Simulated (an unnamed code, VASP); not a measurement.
# Cross-check of InGaP2 (Ga0.5In0.5P, ordered zincblende-derived alloy) between VASP and the unnamed code, part 2 of 3

Aim: how closely do two programs agree when they are given the same cell, functional and k mesh? The cell is invented: As first built, before any earlier steps moved the atoms or strained the cell (in the runner's words): 1x2x2 conventional cells of the GaP type (32 atoms: 16 P, 8 Ga, 8 In); Ga/In share their sites, the best of 600 random draws by like-pair counts in two shells; start lattice by linear mixing of the end members' cells; atoms moved at random by 0.02 A. It may not be a known or stable phase. Of the first pair: The structure shown is the end of the unnamed-code relaxation below.

VASP 6.6.1 and the unnamed code.

So far. Step 3 (VASP: single point, PBE, relaxed cell): The run ends at a pressure of -0.02 GPa, with forces up to 0.0092 eV/Å.

## Step 4: Side by side

Known differences besides the potentials themselves: the cutoff is 520 eV in the unnamed code and 500 eV in VASP (PREC = Accurate, projectors in real space); the unnamed code's pressure holds a Pulay correction, VASP's none. Total energies have different zeros and are not compared.

Both answers:

```tsv
quantity	unnamed code	VASP	difference
pressure (GPa)	0.00	-0.02	+0.02
gap on the k mesh (eV)	1.578	1.575	+0.004
```

The largest component of a force difference here is 9 meV/Å. A gap on the mesh is an upper bound, since the band edges may lie between its points.

## Step 5: unnamed code: relaxation, PBE with D3(BJ)

This run makes the geometry at which the two programs are then compared. The cell compared in this pair holds 728.11 Å³, against 752.83 Å³ for the pair before.

The structure compared here is the end of the unnamed-code relaxation.

File input.yaml:

```yaml
crystal:
  lattice:
    - [5.73102, 2.0e-05, 4.0e-05]
    - [5.0e-05, 11.46134, 0.01232]
    - [8.0e-05, 0.01232, 11.46114]
  atoms:
    - { symbol: P, position: [0.2502, 0.13936, 0.37388] }
    - { symbol: P, position: [0.23687, 0.37976, 0.13014] }
    - { symbol: P, position: [0.78364, 0.12635, 0.12387] }
    - { symbol: P, position: [0.73206, 0.36665, 0.36685] }
    - { symbol: P, position: [0.23691, 0.12012, 0.8705] }
    - { symbol: P, position: [0.25017, 0.36048, 0.62673] }
    - { symbol: P, position: [0.73209, 0.1332, 0.63374] }
    - { symbol: P, position: [0.78363, 0.37349, 0.87674] }
    - { symbol: P, position: [0.26497, 0.6165, 0.36686] }
    - { symbol: P, position: [0.25012, 0.87636, 0.11087] }
    - { symbol: P, position: [0.73204, 0.61649, 0.117] }
    - { symbol: P, position: [0.75786, 0.87664, 0.37358] }
    - { symbol: P, position: [0.25021, 0.62348, 0.88972] }
    - { symbol: P, position: [0.26491, 0.88338, 0.63378] }
    - { symbol: P, position: [0.75789, 0.6232, 0.62701] }
    - { symbol: P, position: [0.73203, 0.88337, 0.88358] }
    - { symbol: Ga, position: [0.00015, 0.00023, 0.99628] }
    - { symbol: Ga, position: [0.00018, 0.25391, 0.25001] }
    - { symbol: Ga, position: [0.00017, 0.24591, 0.75062] }
    - { symbol: Ga, position: [0.49815, 0.005, 0.75535] }
    - { symbol: Ga, position: [0.49785, 0.24992, 0.5003] }
    - { symbol: Ga, position: [0.00019, 0.49962, 0.00429] }
    - { symbol: Ga, position: [0.49814, 0.49489, 0.24525] }
    - { symbol: Ga, position: [0.49778, 0.74994, 0.00031] }
    - { symbol: In, position: [0.50075, 0.00461, 0.2456] }
    - { symbol: In, position: [0.50168, 0.24994, 0.00034] }
    - { symbol: In, position: [0.00017, 0.00878, 0.50513] }
    - { symbol: In, position: [0.00011, 0.74507, 0.24143] }
    - { symbol: In, position: [0.00019, 0.49105, 0.49544] }
    - { symbol: In, position: [0.00012, 0.75475, 0.75919] }
    - { symbol: In, position: [0.5008, 0.49521, 0.75497] }
    - { symbol: In, position: [0.50095, 0.74995, 0.50033] }
kpoints:
  mp_grid: { grid: [3, 2, 2], shift: [0.0, 0.5, 0.5] }
hamiltonian:
  xc: pbe
  dispersion: d3bj
scf:
  occupations: { method: fermi_dirac, width: 0.01 }
output:
  forces: true
  stress: true
relax:
  f_tol: 0.02
  max_steps: 25
  cell: { stress_tol: 0.1 }
```

Launch:

```
$ dft run input.yaml --threads 8 --pin off --max-ram 15360MiB --backend cpu --events-out ev --progress --plain --runs-dir out
```

Numbers of over 12 decimals in the logs are rounded to 6 here.

Log:

```text
[...]
Crystal: 32 atoms, lattice volume = 752.826 Å³
Basis set: ecut = 420 eV, 14755 PW (Γ), exchange–correlation on 80×160×160 points (8 copies of the dense FFT grid, shifted against one another)
Bands: 176, of which v1, the nominal top of the filled ones, is band 144 counted from 1 (143 counted from 0)
Symmetry: 1 space group operations
[...]
- { symbol: In, position: [0.501127, 0.249929, 0.000308784] }
    - { symbol: In, position: [-5.680960109565154e-5, 0.00928463, 0.505359] }
    - { symbol: In, position: [-6.669545863128049e-5, 0.744859, 0.240943] }
    - { symbol: In, position: [-5.560622045983319e-5, 0.490561, 0.495237] }
    - { symbol: In, position: [-6.69688595962612e-5, 0.754981, 0.759670] }
    - { symbol: In, position: [0.500127, 0.494953, 0.755269] }
    - { symbol: In, position: [0.500002, 0.749931, 0.500309] }
[key lines of the parts left out:]
SCF converged after 6 iterations
Free energy (F): -87157.788824 eV
Fermi energy:    7.828577 eV
P = ⅓ Tr σ = -0.0108 GPa (-0.108 kbar)
```

Wall time 66 s (8 threads of Arm Neoverse V1, shared host); peak memory 3.6 GiB.

## Step 6: VASP: single point, PBE with D3(BJ), relaxed cell

The same cell, functional, mesh and smearing now go to VASP, with its own data sets.

File INCAR:

```
SYSTEM = InGaP2
PREC = Accurate
ENCUT = 500
EDIFF = 1E-06
NELM = 120
ISMEAR = -1
SIGMA = 0.01
LREAL = Auto
ALGO = Normal
GGA = PE
IVDW = 12
NBANDS = 168
LORBIT = 11
LWAVE = .FALSE.
LCHARG = .FALSE.
ISIF = 2
ISYM = 0
LASPH = .TRUE.
GGA_COMPAT = .FALSE.
EFERMI = MIDGAP
KPAR = 4
```

File POSCAR:

```
InGaP2
1.0
    5.6670950000      0.0000040000      0.0000210000
    0.0000180000     11.3349420000      0.0159440000
    0.0000410000      0.0159440000     11.3349190000
P Ga In
16 8 8
Direct
    0.2503175000      0.1398400000      0.3738000000
    0.2368300000      0.3797000000      0.1300800000
    0.7843350000      0.1265500000      0.1236800000
    0.7315725000      0.3662875000      0.3665575000
    0.2368300000      0.1201500000      0.8705300000
    0.2503175000      0.3600100000      0.6268100000
    0.7315725000      0.1335625000      0.6340525000
    0.7843350000      0.3733000000      0.8769300000
    0.2652300000      0.6160500000      0.3664300000
    0.2503175000      0.8764300000      0.1103900000
    0.7315725000      0.6161775000      0.1166675000
    0.7582150000      0.8767975000      0.3734325000
    0.2503175000      0.6234200000      0.8902200000
    0.2652300000      0.8838000000      0.6341800000
    0.7582150000      0.6230525000      0.6271775000
    0.7315725000      0.8836725000      0.8839425000
    0.0000750000      0.0003400000      0.9961550000
    0.0000750000      0.2540750000      0.2498900000
    0.0000750000      0.2457750000      0.7507200000
    0.4988400000      0.0053075000      0.7556875000
    0.4985400000      0.2499250000      0.5003050000
    0.0000750000      0.4995100000      0.0044550000
    0.4988400000      0.4945425000      0.2449225000
    0.4985400000      0.7499250000      0.0003050000
    0.5001250000      0.0048975000      0.2453325000
    0.5011300000      0.2499250000      0.0003050000
    0.9999350000      0.0092875000      0.5053650000
    0.9999350000      0.7448650000      0.2409425000
    0.9999350000      0.4905625000      0.4952450000
    0.9999350000      0.7549850000      0.7596675000
    0.5001250000      0.4949525000      0.7552775000
    0.5000000000      0.7499250000      0.5003050000
```

File KPOINTS:

```
Points of the shifted mesh
12
Reciprocal
 0.0000000000  0.2500000000  0.2500000000 1
 0.0000000000  0.2500000000  0.7500000000 1
 0.0000000000  0.7500000000  0.2500000000 1
 0.0000000000  0.7500000000  0.7500000000 1
 0.3333333333  0.2500000000  0.2500000000 1
 0.3333333333  0.2500000000  0.7500000000 1
 0.3333333333  0.7500000000  0.2500000000 1
 0.3333333333  0.7500000000  0.7500000000 1
 0.6666666667  0.2500000000  0.2500000000 1
 0.6666666667  0.2500000000  0.7500000000 1
 0.6666666667  0.7500000000  0.2500000000 1
 0.6666666667  0.7500000000  0.7500000000 1
```

The projector-augmented-wave data sets are P, Ga_d and In_d (PBE family, release 64).

Launch:

```
$ mpirun -np 4 vasp_std
```

Log:

```text
[... set-up lines as in an earlier step ...]
 entering main loop
       N       E                     dE             d eps       ncg     rms          rms(c)
DAV:   1     0.364496722706E+04    0.36450E+04   -0.11513E+05  4120   0.222E+03
DAV:   2     0.758122362396E+03   -0.28868E+04   -0.28043E+04  4032   0.659E+02
DAV:   3    -0.304438656035E+02   -0.78857E+03   -0.74382E+03  4712   0.272E+02
DAV:   4    -0.137004595225E+03   -0.10656E+03   -0.10337E+03  4952   0.912E+01
[...]
DAV:  14    -0.139506534912E+03   -0.50973E-04   -0.58834E-04  6712   0.967E-02    0.240E-02
DAV:  15    -0.139506537822E+03   -0.29099E-05   -0.39363E-05  5352   0.359E-02    0.166E-02
DAV:  16    -0.139506536859E+03    0.96382E-06   -0.49737E-06  3264   0.301E-02
   1 F= -.14954450E+03 E0= -.14954450E+03  d E =0.000000E+00
```

From OUTCAR (step 6):

```text
 Edisp (eV)  -10.03796

  Total      -0.22093    -0.24567    -0.25471     0.00030    -0.06082    -0.00725
  in kB      -0.48615    -0.54058    -0.56047     0.00066    -0.13382    -0.01596
  external pressure =       -0.53 kB  Pullay stress =        0.00 kB

 POSITION                                       TOTAL-FORCE (eV/Angst)
 -----------------------------------------------------------------------------------
      1.41859      1.59104      4.23923        -0.003557     -0.009119     -0.001294
      1.34215      4.30595      1.48051        -0.007869      0.005912      0.006297
      4.44491      1.43641      1.40394         0.005340     -0.005728      0.008700
      4.14591      4.15769      4.16076         0.006656      0.007320      0.001120
      1.34218      1.37577      9.86931        -0.007064     -0.007586     -0.008039
      1.41861      4.09069      7.11059        -0.003806      0.008944      0.004426
      4.14592      1.52404      7.18908         0.005775     -0.005555     -0.002453
      4.44494      4.24532      9.94590         0.006229      0.007671     -0.006958
      1.50311      6.98873      4.16328        -0.001794      0.011369      0.011864
      1.41859      9.93604      1.26524        -0.004223      0.003189      0.010249
      4.14591      6.98620      1.33226         0.005539      0.002394      0.005838
      4.29691      9.94441      4.24682         0.000804     -0.000401      0.004330
      1.41862      7.08062     10.10052        -0.005359     -0.003009     -0.007604
      1.50313     10.02793      7.20248        -0.002029     -0.012287     -0.012435
[...]
-----------------------------------------------------------------------------------
    total drift:                                0.017004     -0.002289     -0.014645

  FREE ENERGIE OF THE ION-ELECTRON SYSTEM (eV)
  ---------------------------------------------------
  free  energy   TOTEN  =      -149.5444998431 eV

  energy  without entropy=     -149.5444998431  energy(sigma->0) =     -149.54449984

[... 1 part as in an earlier step ...]

[... 2 further parts left out ...]
[key lines of the parts left out:]
E-fermi :   5.7504
```

The run ends at a pressure of -0.05 GPa, with forces up to 0.021 eV/Å.

## Step 7: Side by side

What differs besides the data sets and the points named for the pairs above, as far as they apply: the cutoff is 420 eV in the unnamed code and 500 eV in VASP (PREC = Accurate, projectors in real space). Total energies have different zeros and are not compared.

Compared:

```tsv
quantity	unnamed code	VASP	difference
pressure (GPa)	-0.01	-0.05	+0.04
gap on the k mesh (eV)	1.653	1.649	+0.004
```

The largest component of a force difference here is 8 meV/Å. A gap on the mesh is an upper bound, since the band edges may lie between its points.

## Step 8: unnamed code: relaxation, PBEsol

The two programs are compared at the cell with which this relaxation starts, whose forces are those of its first step. The cell compared in this pair holds 723.65 Å³, against 728.11 Å³ for the pair before.

The structure compared here is the start of the unnamed-code relaxation; VASP solves that cell, so the two are compared at the walk's first step.

File input.yaml:

```yaml
crystal:
  lattice:
    - [5.65575, 0.0, 0.0]
    - [0.0, 11.3115, 0.0]
    - [0.0, 0.0, 11.3115]
  atoms:
    - { symbol: P, position: [0.24058, 0.12607, 0.37456] }
    - { symbol: P, position: [0.24468, 0.37623, 0.12491] }
    - { symbol: P, position: [0.76043, 0.12107, 0.12358] }
    - { symbol: P, position: [0.75018, 0.37432, 0.37615] }
    - { symbol: P, position: [0.25315, 0.12585, 0.87512] }
    - { symbol: P, position: [0.24755, 0.37532, 0.62658] }
    - { symbol: P, position: [0.75043, 0.12129, 0.62799] }
    - { symbol: P, position: [0.74825, 0.37656, 0.87412] }
    - { symbol: P, position: [0.25384, 0.62443, 0.37765] }
    - { symbol: P, position: [0.25464, 0.87387, 0.11985] }
    - { symbol: P, position: [0.75124, 0.62326, 0.12674] }
    - { symbol: P, position: [0.75135, 0.87435, 0.37333] }
    - { symbol: P, position: [0.24701, 0.6276, 0.87671] }
    - { symbol: P, position: [0.24925, 0.87558, 0.62664] }
    - { symbol: P, position: [0.74936, 0.62181, 0.62795] }
    - { symbol: P, position: [0.74888, 0.87393, 0.87506] }
    - { symbol: Ga, position: [0.99664, 0.99809, 0.00041] }
    - { symbol: Ga, position: [0.99752, 0.25077, 0.25073] }
    - { symbol: Ga, position: [0.00704, 0.24955, 0.75018] }
    - { symbol: Ga, position: [0.49813, 0.00213, 0.75089] }
    - { symbol: Ga, position: [0.50141, 0.25337, 0.50054] }
    - { symbol: Ga, position: [0.00102, 0.49771, 0.99694] }
    - { symbol: Ga, position: [0.49825, 0.50021, 0.2481] }
    - { symbol: Ga, position: [0.49668, 0.75137, 0.99903] }
    - { symbol: In, position: [0.498, 0.99943, 0.2481] }
    - { symbol: In, position: [0.50312, 0.25257, 0.00188] }
    - { symbol: In, position: [0.00552, 0.99655, 0.50164] }
    - { symbol: In, position: [0.99962, 0.75248, 0.2489] }
    - { symbol: In, position: [0.00298, 0.50321, 0.50115] }
    - { symbol: In, position: [0.00061, 0.74979, 0.75102] }
    - { symbol: In, position: [0.49951, 0.49803, 0.7512] }
    - { symbol: In, position: [0.5061, 0.75081, 0.50202] }
kpoints:
  mp_grid: { grid: [3, 2, 2], shift: [0.0, 0.5, 0.5] }
hamiltonian:
  xc: pbesol
scf:
  occupations: { method: fermi_dirac, width: 0.01 }
output:
  forces: true
  stress: true
relax:
  f_tol: 0.02
  max_steps: 45
  cell: { stress_tol: 0.1 }
```

Launch:

```
$ dft run input.yaml --threads 8 --pin off --max-ram 15360MiB --backend cpu --events-out ev --progress --plain --runs-dir out
```

Log:

```text
[...]
Crystal: 32 atoms, lattice volume = 723.653 Å³
Basis set: ecut = 420 eV, 14199 PW (Γ), exchange–correlation on 80×160×160 points (8 copies of the dense FFT grid, shifted against one another)
Bands: 176, of which v1, the nominal top of the filled ones, is band 144 counted from 1 (143 counted from 0)
Symmetry: 1 space group operations
[...]
- { symbol: In, position: [0.501258, 0.249952, 0.000351537] }
    - { symbol: In, position: [0.000112265, 1.008909, 0.505258] }
    - { symbol: In, position: [1.000005, 0.744928, 0.241288] }
    - { symbol: In, position: [0.000162396, 0.490895, 0.495294] }
    - { symbol: In, position: [2.758664209901546e-5, 0.754837, 0.759340] }
    - { symbol: In, position: [0.500272, 0.495135, 0.755035] }
    - { symbol: In, position: [0.500369, 0.749978, 0.500333] }
[key lines of the parts left out:]
SCF converged after 4 iterations
Free energy (F): -85998.816013 eV
Fermi energy:    7.768196 eV
P = ⅓ Tr σ = 0.0046 GPa (0.046 kbar)
```

Wall time 74 s (8 threads of Arm Neoverse V1, shared host); peak memory 3.5 GiB.

(Part 2 of 3 ends here.)

[Lines on the potential files, build, host, timing and source positions are cut from VASP's logs without a mark.]

[Logs are printed without paths, hosts, clocks, repeated set-up lines and the standing remarks that a program may print on its own settings, such as how far it seeks lower states.]

[Hosts, paths, dates, database ids (printed as entryN), source tags and the programs' standing remarks are cut or masked in the printed files.]

[VASP runs that did not converge can be left out without a line of their own.]
